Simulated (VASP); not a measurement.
# Band structure: k-point mesh in 6 materials

VASP 6.6.1, band structure with TB-mBJ. Wanted: band energies at the path's corners within 0.006 eV; gap on the path within 0.003 eV.

For each material the setting was tightened step by step while the others stayed fixed. A value counts as enough if it and every tighter one keep the quantity within half of the tolerance of the tightest run.

| Material | Band energies at the path's corners: mesh (spacing, 1/Å) | Gap on the path: mesh (spacing, 1/Å) |
|---|---|---|
| Si (Fd-3m) | 9 × 9 × 9 (0.22) | 9 × 9 × 9 (0.22) |
| CdS (F-43m) | 7 × 7 × 7 (0.27) | 7 × 7 × 7 (0.27) |
| PbTe (Fm-3m) | 6 × 6 × 6 (0.28) | 6 × 6 × 6 (0.28) |
| CdSe (P6_3mc) | 6 × 6 × 3 (0.30) | 6 × 6 × 3 (0.30) |
| PbSe (Fm-3m) | 6 × 6 × 6 (0.30) | 6 × 6 × 6 (0.30) |
| C (Fd-3m) | 6 × 6 × 6 (0.51) | 7 × 7 × 7 (0.44) |

The spacing is the largest over the three reciprocal axes, with the factor 2π.

Time and hardware: 6 timed runs behind this (TB-mBJ relaxation; inputs of 2 to 4 atoms) took 8.7 min to 2 h of wall time each (median 23 min), on one MPI rank of various AMD EPYC and Intel Xeon processors. The hosts were shared with other jobs, which can slow a run.
